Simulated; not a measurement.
The cell is COD entry 1523470, as deposited and not checked against the literature; nothing was relaxed.

An input for TiPt: DFT, PBE, all-electron LAPW, scalar-relativistic.

```yaml
crystal:
  lattice:
    - [3.192, 0.0, 0.0]
    - [0.0, 3.192, 0.0]
    - [0.0, 0.0, 3.192]
  atoms:
    - { symbol: Ti, position: [0.5, 0.5, 0.5] }
    - { symbol: Pt, position: [0.0, 0.0, 0.0] }
kpoints:
  mp_grid: { grid: [10, 10, 10] }
  band_path:
    path:
      - [0.0, 0.0, 0.0]
      - [0.0, 0.5, 0.0]
      - [0.5, 0.5, 0.0]
      - [0.0, 0.0, 0.0]
      - [0.5, 0.5, 0.5]
      - [0.0, 0.5, 0.0]
      - [0.5, 0.5, 0.5]
      - [0.5, 0.5, 0.0]
    npoints: 8
scf:
  occupations: { method: fermi_dirac, width: 0.05 }
hamiltonian:
  xc: pbe
  pseudopotentials: { kind: all_electron, lapw: { basis_error: 0.001 } }
output:
  forces: true
  stress: true
  eigenvalues: true
  populations: true
  dos: { projected: true, de: 0.2, e_range: [-14, 8] }
```

Set-up and iterations as logged by the program (the results part is left out, to be predicted):

```
Ti: projections on atomic orbitals take those of the free atom 1s2 2s2 2p6 3s2 3p6 3d2 4s2, of charge +0.00 (hamiltonian.pseudopotentials.projection_atoms)
Pt: projections on atomic orbitals take those of the free atom 1s2 2s2 2p6 3s2 3p6 3d10 4s2 4p6 4d10 4f14 5s2 5p6 5d9 6s1, of charge +0.00 (hamiltonian.pseudopotentials.projection_atoms)
LAPW: plane waves up to 8.174 Å⁻¹, error target 1.0e-3 eV per atom; small_component_spin mean_spin; Ti in spheres of 1.342 Å, 12 of its electrons in bands, Dirac shells []; Pt in spheres of 1.422 Å, 42 of its electrons in bands, Dirac shells []
Engine: dft
Pseudopotentials: kind: all_electron
Pseudopotential: Ti, LAPW, valence charge 12, Koelling and Harmon's equation, gaussian nucleus
Pseudopotential: Pt, LAPW, valence charge 42, Koelling and Harmon's equation, gaussian nucleus
Functional definition: PBE
  parameter kappa = 0.804
  parameter beta = 0.06672455060314922
  exchange = pbe_x(kappa = kappa, mu = beta*pi^2/3)
  correlation = pbe_c(beta = beta)
Crystal: 2 atoms, lattice volume = 32.523 Å³
Basis set: ecut = 254.58927428493084 eV, 305 PW (Γ), exchange–correlation at level 2
Bands: 33, of which v1, the nominal top of the filled ones, is band 27 counted from 1 (26 counted from 0)
Symmetry: 48 space group operations
Space group: Pm-3m (ITA 221), of the structure as read, at distance tolerance 3.2e-5 Å
k-points: 56 of 1000
Non-local potential: Ti, projectors of the file, none
Non-local potential: Pt, projectors of the file, none
Initial density: superposition of atomic densities (chi_scale 0.1, normalization cell, long waves kept (reshape's long-wave potential 0.00 eV rms))
Initial wavefunctions: plane waves of lowest kinetic energy (no species holds an atomic orbital)
Functional: x = pbe(κ = 0.804, μ = 0.2195149727645171), c = pbe(β = 0.06672455060314922)
iter 1 solved again at ethr=1.52e-3 eV; its pass at ethr=1.00e-1 eV (dr2=8.20e-1 eV) is discarded
SCF iter   1: F=—  HF=-524193.174202 eV  |F-HF|=—  |Δ(HF+E_count)|=         —  Δρ=4.55e-2  dr2=8.20e-1  ethr=1.52e-3  ⟨swp⟩=2.0  Hψ=11939  notcnv=0
SCF iter   2: F=—  HF=-524193.280479 eV  |F-HF|=—  |Δ(HF+E_count)|=   1.06e-1  Δρ=5.41e-2  dr2=1.80e0  ethr=1.52e-3  ⟨swp⟩=2.6  Hψ=5569  notcnv=0
iter 3 solved again at ethr=7.65e-5 eV; its pass at ethr=1.52e-3 eV (dr2=4.13e-2 eV) is discarded
SCF iter   3: F=—  HF=-524192.243163 eV  |F-HF|=—  |Δ(HF+E_count)|=    1.04e0  Δρ=1.10e-2  dr2=4.13e-2  ethr=7.65e-5  ⟨swp⟩=2.0  Hψ=9351  notcnv=0
SCF iter   4: F=—  HF=-524192.231887 eV  |F-HF|=—  |Δ(HF+E_count)|=         —  Δρ=5.83e-3  dr2=9.82e-3  ethr=7.65e-5  ⟨swp⟩=2.0  Hψ=5495  notcnv=0
the basis was enlarged: its passes take 67.0 KiB over the memory plan, 1 of 1 planned eigensolver slots
SCF iter   5: F=—  HF=-524192.233168 eV  |F-HF|=—  |Δ(HF+E_count)|=   1.28e-3  Δρ=3.49e-3  dr2=6.98e-3  ethr=1.82e-5  ⟨swp⟩=2.0  Hψ=5493  notcnv=0
SCF iter   6: F=—  HF=-524192.232612 eV  |F-HF|=—  |Δ(HF+E_count)|=   5.56e-4  Δρ=1.39e-3  dr2=9.46e-4  ethr=1.29e-5  ⟨swp⟩=2.0  Hψ=5398  notcnv=0
SCF iter   7: F=—  HF=-524192.232302 eV  |F-HF|=—  |Δ(HF+E_count)|=   3.10e-4  Δρ=8.91e-4  dr2=4.20e-4  ethr=1.75e-6  ⟨swp⟩=2.0  Hψ=5495  notcnv=0
SCF iter   8: F=—  HF=-524192.232047 eV  |F-HF|=—  |Δ(HF+E_count)|=   2.55e-4  Δρ=2.07e-4  dr2=1.68e-5  ethr=7.77e-7  ⟨swp⟩=2.0  Hψ=5493  notcnv=0
SCF iter   9: F=—  HF=-524192.232039 eV  |F-HF|=—  |Δ(HF+E_count)|=   7.08e-6  Δρ=6.32e-5  dr2=2.29e-6  ethr=3.11e-8  ⟨swp⟩=2.0  Hψ=5493  notcnv=0
SCF iter  10: F=-524192.232039 eV  HF=-524192.232039 eV  |F-HF|=2.15e-9  |Δ(HF+E_count)|=   4.70e-7  Δρ=9.70e-6  dr2=2.49e-8  ethr=4.25e-9  ⟨swp⟩=2.0  Hψ=5493  notcnv=0
```

What pressure will this run report?

-1.95 GPa (positive in compression).

Is there a band gap?

none: bands cross the Fermi level, a metal.

Run time: the run behind this (2 atoms in its input) took 31 s (wall time) on one thread (processor not recorded). The program was a development build.
